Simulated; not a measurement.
## NaNiO2

The computed numbers are results of PBE+U (U_eff = 6.2 eV on Ni 3d), scalar-relativistic (collinear spin) in a plane-wave PAW code at 420 eV, 12×12×6 k-mesh, Gaussian smearing of 0.05 eV; PAW files: the program's generated set soft_2.

```
CELL_PARAMETERS angstrom
2.71983 -1.45975 -0.00900
2.71983 1.45975 -0.00900
-2.01558 0.00000 5.29525
ATOMIC_POSITIONS crystal
Na 0.50000 0.50000 0.50000
Ni 0.00000 0.00000 0.00000
O 0.28580 0.28580 0.80148
O 0.71420 0.71420 0.19852
```

The chain of runs began from a cell as deposited in COD, expanded in volume.

Magnetic state: ferromagnetic, site spin moments Ni 1.25; O -0.14 μB.

The run above is the reference. The same cell was run again with other input settings; several of them aren't fit for production, so the rows show the settings' effect and aren't properties of the material.

| keys changed | outcome | ΔE (meV/atom) | P (GPa) | gap on the mesh (eV) | cell moment (μB) | largest force component (eV/Å) | SCF iterations | rough core-seconds | new warnings |
| --- | --- | --- | --- | --- | --- | --- | --- | --- | --- |
| none (reference) | converged | 0.0 | 0.0 | metal | 1.00 | 0.007 | – | – | – |
| basis.ecutwfc: 420 → "40.4 Ry"; scf.algorithm: "direct_min" | converged | -3.9 | 0.0 | metal | 1.00 | 0.007 | 14 | 180 | given moment on shells |
| basis.xc_grid: 4; kpoints.mp_grid.grid: [12, 12, 6] → [6, 6, 3] | converged | 0.1 | -0.1 | 0.08 | 1.00 | 0.009 | 19 | 12 | given moment on shells |
| basis.ecutrho_ratio: 4 → 8; scf.occupations.width: 0.05 → null; scf.occupations.method: "gaussian" → "tetrahedron" | converged | 0.0 | 0.0 | metal | 1.00 | 0.012 | 18 | 40 | band table not solved further; tetrahedron derivatives may miss energy slope |
| scf.algorithm: "direct_min" | converged | 0.0 | 0.0 | metal | 1.00 | 0.007 | 14 | 140 | given moment on shells |
| scf.mixing.algorithm: "msr1"; scf.mixing.beta: 0.5; scf.mixing.ndim: 8 | converged | 0.0 | 0.0 | metal | 1.00 | 0.007 | 21 | 60 | given moment on shells |

ΔE is the energy with the smearing extrapolated to zero. It is left out where the change alters the Hamiltonian or the spin treatment. The varied runs start from atomic densities (corrected by the program's trained start where that serves), with the default search for lower states unless a row changes it, while the reference went on from a saved state, so a magnet may end in another state whatever the setting.

(1) What happens with these changes: scf.occupations.method: "gaussian" → "fermi_dirac"; scf.occupations.width: 0.05 → 0.1; scf.mixing.preconditioner: "none"?

(2) What happens with these changes: hamiltonian.dispersion: "d3bjatm"; scf.lower_state_search: "light"?

Answers:

(1) outcome converged, ΔE (meV/atom) 0.9, P (GPa) 0.3, gap on the mesh (eV) metal, cell moment (μB) 1.00, largest force component (eV/Å) 0.042, SCF iterations 22, rough core-seconds 70, new warnings given moment on shells.

(2) outcome converged, P (GPa) -2.8, gap on the mesh (eV) metal, cell moment (μB) 1.00, largest force component (eV/Å) 0.008, SCF iterations 18, rough core-seconds 60, new warnings given moment on shells.

The pair part of a dispersion correction pulls inward (a three-body part mostly pushes out), and in metals and ionic crystals with large ions it often overbinds.

2 further runs (cut off, refused for memory, with changed atoms or starts, or in doubt) are left out.

Of the reference: Open d and f shells can converge to several self-consistent states; this is the one that the run reached. Site moments are of spin, integrated over atomic spheres. The relaxed cell is 5 % larger in volume than the cell of this structure in the Crystallography Open Database (9.98 Å³/atom, 1954).

Hardware used for the timed run behind this: 4 threads of Intel Xeon Platinum 8488C (Sapphire Rapids). The host was shared with other jobs. The program was a development build.
